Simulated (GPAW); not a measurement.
Set up this calculation in GPAW 26.7.0, as an ASE script.

```yaml
Task: band structure
Functional: PBEsol
Potentials_or_basis: PAW data sets generated in the run's folder for this functional
Cutoff: 800 eV
Basis: pw
k_mesh: 7 × 7 × 7
Occupations: fermi-dirac, width 0.05 eV
Spin: no spin polarisation
Maxiter: 150
Band_path: GLB1,BZGX,QFP1Z,LP
Band_points: 60
```

The system is BiO.

```xyz
2
Lattice="1.9999 1.1546 3.1223 -1.9999 1.1546 3.1223 0.0000 -2.3093 3.1223" Properties=species:S:1:pos:R:3 pbc="T T T"
Bi    0.0000    0.0000    0.0681
O     0.0000    0.0000    2.5078
```

The cell comes from a database or a generator and needn't be the stable form of this composition.

One way to write it, as run:

run.py

```python
from ase import Atoms
from ase.dft.bandgap import bandgap
from ase.io import write
from ase.units import GPa
from gpaw import GPAW, PW, setup_paths

setup_paths.insert(0, '.')

atoms = Atoms(['Bi', 'O'],
              cell=[[1.9998985427, 1.154641962, 3.1223286876],
                    [-1.9998985427, 1.154641962, 3.1223286876],
                    [0.0, -2.309283924, 3.1223286876]],
              scaled_positions=[[0.007272, 0.007272, 0.007272],
                                [0.267728, 0.267728, 0.267728]],
              pbc=True)

calc = GPAW(mode=PW(800),
            xc='PBEsol',
            kpts={'size': (7, 7, 7), 'gamma': True},
            occupations={'name': 'fermi-dirac', 'width': 0.05},
            nbands=20,
            convergence={'density': 1e-05, 'energy': 1e-05},
            maxiter=150,
            txt='gpaw.txt')
atoms.calc = calc
energy = atoms.get_potential_energy()
forces = atoms.get_forces()
stress = atoms.get_stress()
calc.write('gs.gpw')
write('result.traj', atoms)
print(f'Energy: {energy:.6f} eV')
print('Forces (eV/A):')
print(forces.round(4))
print('Stress (GPa):', (stress / GPa).round(3))
print('Fermi level:', round(calc.get_fermi_level(), 4), 'eV')
print(f'Gap: {bandgap(calc)[0]:.4f} eV, direct: {bandgap(calc, direct=True)[0]:.4f} eV')

path = atoms.cell.bandpath('GLB1,BZGX,QFP1Z,LP', npoints=60, eps=1e-4)
bs_calc = calc.fixed_density(kpts=path, symmetry='off', nbands=32,
                             convergence={'bands': 'CBM+6.0', 'eigenstates': 1e-6}, txt='bands.txt')
bs = bs_calc.band_structure()
bs.write('bs.json')
print(f'Gap on the path: {bandgap(bs_calc)[0]:.4f} eV')
```

Potentials or basis: PAW data sets generated in the run's folder for this functional, pw.

Launch:

```sh
$ gpaw-setup -f PBEsol Bi O
$ OMP_NUM_THREADS=1 python run.py
```

It gave:

```yaml
Pressure: -3.2 GPa
Largest_force: 0.011 eV/Å
Band_gap_along_the_path: none (metal or under the smearing width)
```

Caveat: spin-orbit coupling is left out, which moves the levels of the heavy elements; an odd number of electrons without spin polarisation forces a metal; a magnetic or distorted state may lie lower.

Run time: 91 s on 1 thread of Arm Neoverse V1, with other jobs on the host, peak memory 0.32 GiB.
